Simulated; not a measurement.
## SrC2: the effect of functional

The system is SrC2.

```
Sr C
1.0
    -2.01516    2.01516    3.31394
     2.01516   -2.01516    3.31394
     2.01516    2.01516   -3.31394
Sr C
1 2
Cartesian
  0.0000 0.0000 0.0000
  0.0000 0.0000 3.8972
  0.0000 0.0000 2.7307
```

The cell isn't the ideal one: volume scaled by 0.94.

Alike in all runs:

- Program: an electronic-structure code
- Task: single point
- Potentials or basis: all-electron LAPW, scalar-relativistic
- Basis error allowed: 0.002 eV/atom
- k mesh: 9 × 9 × 9
- Occupations: fermi-dirac, width 0.05 eV
- Spin: no spin polarisation

```csv
functional,cutoff,gap on the mesh (eV),pressure (GPa),largest force (eV/Å)
LDA,722 eV (chosen from the basis error),1.72,8.6,8.67
PBEsol,717 eV (chosen from the basis error),?,?,?
r2SCAN,716 eV (chosen from the basis error),2.22,12.7,8.61
```

Q: What does the run with functional PBEsol give?

A: gap on the mesh 1.75 eV; pressure 11.4 GPa; largest force 9.30 eV/Å.

Caveats: an odd mesh through Γ misses points on the zone boundary, where band edges often lie; forces of over 1 eV/Å show positions far from the minimum, so gaps and moduli don't describe the material at rest.

Wall times with 3 atoms in the input: LDA single point, 48 s; r2SCAN single point, 51 s; PBEsol single point, 54 s. They ran on 2 threads of Arm Neoverse V1. This isn't a like-for-like benchmark. The hosts were shared, and the program was a development build.
